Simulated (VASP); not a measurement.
Crystal: HoSe.

```
Ho Se
1.0
     0.00000    2.84000    2.84000
     2.84000    0.00000    2.84000
     2.84000    2.84000    0.00000
Ho Se
1 1
Direct
  0.00000 0.00000 0.00000
  0.50000 0.50000 0.50000
```

| Property | Result |
| --- | --- |
| Program | VASP 6.6.1 |
| Task | relaxation of cell and atoms |
| Functional | PBE |
| Dispersion | D4 |
| Potentials or basis | VASP PAW PBE potentials, release 64 (Ho, Se) |
| Cutoff | 600 eV |
| k mesh | 6 × 6 × 6 |
| Occupations | fermi-dirac, width 0.05 eV |
| Spin | collinear spin, ferromagnetic start |
| Starting moments | [4.0, 0.0] μB |

At the start: pressure 3.6 GPa; volume 22.91 Å³/atom.

How do energy, volume and symmetry change on relaxing?

Over 16 steps the energy falls by 12.5 meV/atom and the volume is 24.07 Å³/atom (+5.1 %); space group Fm-3m (No. 225, to 0.05 Å); moment 3.34 μB per cell.

The path:
```csv
step,energy change (eV),largest force (eV/Å),pressure (GPa),volume (Å³)
1,0.0000,0.0000,3.56,45.81
2,-0.0201,0.0000,-1.39,49.28
3,-0.0249,0.0000,-0.04,48.16
4,-0.0249,0.0000,0.08,48.11
5,-0.0249,0.0000,0.10,48.12
6,-0.0249,0.0000,0.13,48.12
7,-0.0249,0.0000,0.07,48.12
8,-0.0249,0.0000,0.06,48.12
9,-0.0249,0.0000,0.07,48.12
10,-0.0249,0.0000,0.07,48.12
11,-0.0249,0.0000,0.07,48.12
12,-0.0249,0.0000,0.08,48.12
13,-0.0249,0.0000,0.10,48.12
14,-0.0249,0.0000,0.11,48.13
15,-0.0249,0.0000,0.05,48.13
16,-0.0249,0.0000,0.00,48.15
```

Final structure:
```
CELL_PARAMETERS angstrom
0.00000 2.88745 2.88745
2.88745 0.00000 2.88745
2.88745 2.88745 0.00000
ATOMIC_POSITIONS crystal
Ho 0.00000 0.00000 0.00000
Se 0.50000 0.50000 0.50000
```

Caveat: the magnetic or orbital state may not be the lowest; without U or exact exchange the f levels are misplaced, which can close gaps and shift moments and volumes; pairwise dispersion overbinds metals, which lowers pressure and volume.

Timing: the PBE+D4 cell relaxation behind this (2 atoms in its input) needed 5.5 min on one MPI rank of Intel Xeon 6975P-C (Granite Rapids). Launch command: `mpirun -np 1 vasp_std > vasp.out`. The host was shared with other jobs.
